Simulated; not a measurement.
Here is a calculation.

Contents of input.yaml:

```yaml
crystal:
  lattice:
    - [1.60775, 0.9282348953, 5.6963333333]
    - [-1.60775, 0.9282348953, 5.6963333333]
    - [0.0, -1.8564697906, 5.6963333333]
  atoms:
    - { symbol: Cu, position: [0.0, 0.0, 0.0] }
    - { symbol: Sc, position: [0.5, 0.5, 0.5] }
    - { symbol: O, position: [0.8948, 0.8948, 0.8948] }
    - { symbol: O, position: [0.1052, 0.1052, 0.1052] }
hamiltonian:
  xc: pbe
  pseudopotentials: { kind: paw }
kpoints:
  mp_grid: { grid: [7, 7, 7] }
scf:
  occupations: { method: fermi_dirac, width: 0.05 }
output:
  forces: true
  stress: true
  eigenvalues: true
  write_density: true
  write_potential: true
  elf: true
  volumetric_format: npy
relax:
  f_tol: 0.01
  max_steps: 40
  cell: { stress_tol: 0.05 }
```

Potentials or basis: built-in PAW.

Launch:

```console
$ dft run input.yaml --threads 2 --pin off --max-ram 5632MiB --backend cpu --events-out ev --progress --plain --runs-dir out
```

Task: What does it give for the relaxed cell?

Result: a = 6.015 Å, b = 6.015 Å, c = 6.015 Å, α = 31.29°, β = 31.29°, γ = 31.29°.

Task: Estimate the band gap on the k mesh.

Result: 2.34 eV, indirect (least direct gap 2.46 eV).

Task: Estimate the space group after relaxing (to 0.05 Å).

Result: R-3m (No. 166).

Final structure:
```
Cu Sc O
1.0
     1.62198    0.93645    5.71551
    -1.62198    0.93645    5.71551
     0.00000   -1.87290    5.71551
Cu Sc O
1 1 2
Direct
  0.00000 0.00000 0.00000
  0.50000 0.50000 0.50000
  0.89274 0.89274 0.89274
  0.10726 0.10726 0.10726
```

Caveat: odd divisions of the mesh miss points on the zone boundary, where band edges often lie, so the gap on the mesh can be too wide; the plane-wave basis is chosen anew once the cell has moved, so the energies of steps on either side of that aren't comparable. A k mesh can miss the band edges.

The PBE cell relaxation behind this (4 atoms in its input) took 13 s on 2 threads of Arm Neoverse V2, with a peak memory of 0.39 GiB. The host was shared, so the time is rough. The program was a development build.
